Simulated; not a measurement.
# Dy on a Ba site in BaTiO3: two starts of the same cell

Computed with a plane-wave PAW code (scalar-relativistic, PAW set soft_2): PBE+U (Dy 7 eV, Ti 4 eV), collinear spin, 420 eV cutoff, k-mesh 2×2×2 shifted by half a step.

The host crystal:

```cif
data_structure
_symmetry_space_group_name_H-M 'P 1'
_symmetry_Int_Tables_number 1
_cell_length_a 4.0072
_cell_length_b 4.0734
_cell_length_c 4.0734
_cell_angle_alpha 89.734
_cell_angle_beta 90.000
_cell_angle_gamma 90.000
_cell_volume 66.49
loop_
_atom_site_label
_atom_site_type_symbol
_atom_site_fract_x
_atom_site_fract_y
_atom_site_fract_z
_atom_site_occupancy
Ba1 Ba 0.00000 0.00483 0.00483 1
Ti1 Ti 0.50000 0.51666 0.51666 1
O1 O 0.50000 0.97967 0.49052 1
O2 O 0.50000 0.49052 0.97967 1
O3 O 0.00000 0.48822 0.48822 1
```

The dopant sits at (0.000, 0.005, 0.005) in fractions of that cell, in a supercell of 20 atoms (matrix rows [[1,-1,1],[1,1,-1],[-1,1,1]]). It takes 1 of 4 such atoms, so the crystal is heavily doped. The two runs start Dy with different moments and its neighbours at different distances; then the atoms relax.

```
                                    start  starting moment on Dy (μB)  final moment along the start's (μB)  moment of the cell (μB)  4f electrons (Löwdin, with covalent weight)  nearest neighbours (Å)  gap on the mesh (eV)  carrier in a band of the host
 first (2.79 to 2.98 Å to the neighbours)                           4                                 3.99                     4.00                                         10.0    11 O at 2.61 to 2.97                  0.63                             no
second (2.51 to 2.87 Å to the neighbours)                           5                                 4.93                     6.00                                          9.0     5 O at 2.28 to 2.45                  1.62                             no
```

**Question.** Which start ends lower?

**Answer.** The second start, by 0.45 eV for the cell. The first run's moment matches Dy2+ (4f10). The second run's moment matches Dy3+ (4f9). A self-consistent run keeps the valence or shell filling that it falls into, so several starts are needed, and a third could lie lower still.

Caveats: open f or d shells may hold a state above the lowest; the supercell is small; the atoms kept the symmetry of the start, so a distorted state could lie lower; a known weakness of the program can leave open 4f or 5f shells on a higher state.

Time and hardware: 6 of the runs behind this needed 3 s to 2.6 min of wall time each (median 27 s), on 8 threads of Arm Neoverse V2. Among them: PBE+U single point (20 atoms), 3 s; PBE+U cell relaxation (5 atoms), 19 s; PBE phonon run, 35 s; PBE+U relaxation (2 runs, 20 atoms), 46 s to 2.6 min each. Launch command: `dft run input.yaml --threads 8 --pin off --max-ram 16384MiB --backend cpu --events-out ev --progress --plain --runs-dir out`. The times give a sense of scale, and aren't a controlled comparison. The machines were shared, so the times are rough. The program was a development build.
